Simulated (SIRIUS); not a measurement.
GaGeTe:

```xyz
6
Lattice="2.0361 1.1755 12.0049 -2.0361 1.1755 12.0049 0.0000 -2.3511 12.0049" Properties=species:S:1:pos:R:3 pbc="T T T"
Te    0.0000    0.0000   31.9222
Te    0.0000    0.0000    4.0925
Ge    0.0000    0.0000   24.4095
Ge    0.0000    0.0000   11.6053
Ga    0.0000    0.0000   26.8456
Ga    0.0000    0.0000    9.1691
```

The cell is a database's computed one.

Base run:

```yaml
Program: SIRIUS 7.12.0
Functional: PBEsol
Potentials_or_basis: all-electron FP-LAPW
Cutoff: 188 eV
Basis: apw+lo standard
k_mesh: 8 × 8 × 8
Occupations: fermi-dirac, width 0.05 eV
Spin: no spin polarisation
```

Its results: band gap on the k mesh 0.22 eV, direct; largest force 0.027 eV/Å.

Question: The run is repeated on the same cell with these changes: functional from PBEsol to LDA. What comes out?

Answer: Band gap on the k mesh 0.11 eV, direct; largest force 0.131 eV/Å.

Caveats: spin-orbit coupling is left out, which moves the levels of the heavy elements.

A k mesh can miss the band edges.

Not every run made on this cell is shown here.

Wall times with 6 atoms in the input: LDA band structure, 31 min; PBEsol band structure, 32 min. They ran on 2 threads of Arm Neoverse V1. The times give a sense of scale, and aren't a controlled comparison. The hosts were shared with other jobs, which can slow a run.
